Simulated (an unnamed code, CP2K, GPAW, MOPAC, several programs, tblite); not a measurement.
**NaAsF6 (Fm-3m) from semi-empirical methods to plane-wave DFT**

An 8-atom cell of NaAsF6 (Fm-3m) from a materials database, relaxed with r2SCAN in the unnamed code, was computed with several methods. It is cubic, Fm-3m (No. 225); conventional cell a = 8.008 Å, 16.05 Å³ an atom. Around Na lie 6 F at 2.27 Å; around As lie 6 F at 1.74 Å; around F lie 1 As at 1.74 Å and 1 Na at 2.27 Å. No spin polarisation and no zero-point or thermal motion.

Space group Fm-3m (No. 225). a = 8.008 Å, b = 8.008 Å, c = 8.008 Å, α = 90.00°, β = 90.00°, γ = 90.00°

| atom | site | symmetry | x | y | z |
| --- | --- | --- | --- | --- | --- |
| Na | 4b | m-3m | 0.5000 | 0.0000 | 0.0000 |
| As | 4a | m-3m | 0.0000 | 0.0000 | 0.0000 |
| F | 24e | 4m.m | 0.0000 | 0.0000 | 0.7832 |

Gaps and times are for a single point on this cell; volume and bulk modulus come from each method's own relaxation or energy curve at fixed shape, which is too stiff where a cell has free coordinates or axes. Times are rough, from shared hosts (Arm Neoverse V2), and each method has its own mesh and cell size. A double dagger marks a value from a curve with shape and coordinates held. PM6 (MOPAC), PM7 (MOPAC), GFN1-xTB (tblite), GFN2-xTB (tblite) treat a cluster of cells at its zone centre, which samples few k points: where these miss a band edge, the gap comes out too large for that reason alone. Gaps from k meshes are read at a limited set of points (mesh, symmetry points, PBE's band edges), so each method's own least gap may be somewhat smaller. xTB and the PM methods were fitted mostly to molecules, and can miss a solid's gap by electronvolts. Minimal bases can be far off for gaps. GLLB-SC's gap includes the derivative discontinuity. d marks a direct gap, i an indirect one (no mark: not told apart), a dash a value that wasn't computed or didn't pass its checks.

| method | kind | gap (eV) | own volume (Å³/atom) | bulk modulus (GPa) | atoms computed | processor time |
| --- | --- | --- | --- | --- | --- | --- |
| PM7 (MOPAC) | semi-empirical | 11.97 | 15.66‡ | 86‡ | 32 | – |
| PM6 (MOPAC) | semi-empirical | 11.33 | – | – | 32 | – |
| GFN1-xTB (tblite) | tight binding | 5.13 | 16.60‡ | 41‡ | 32 | – |
| light PBE (260 eV, its own mesh) | light plane-wave | 5.49 d | – | – | 8 | 1.3 s |
| GFN2-xTB (tblite) | tight binding | 7.11 | – | – | 32 | – |
| PBE | semilocal | 5.64 d | 17.27 | 71‡ | 8 | 5.2 s |
| r2SCAN | semilocal | 6.55 d | 16.05 | 87‡ | 8 | 13 s |
| PBE/SZV (CP2K) | small basis | 4.38 d | – | – | 8 | – |
| PBE/DZVP (CP2K) | small basis | 5.35 d | 17.40‡ | 65‡ | 8 | – |
| GLLB-SC (GPAW) | model potential | 9.60 | – | – | 8 | – |

Against r2SCAN (6.55 eV) the nearest gap at the points sampled is that of GFN2-xTB (tblite) (+0.56 eV) and the farthest that of PM7 (MOPAC) (+5.42 eV). r2SCAN is only a yardstick of convenience: semilocal gaps usually lie below measured ones, which GLLB-SC and hybrids aim to mend.

Volumes against r2SCAN's: PBE +7.6 %.

Spin-orbit coupling is left out.
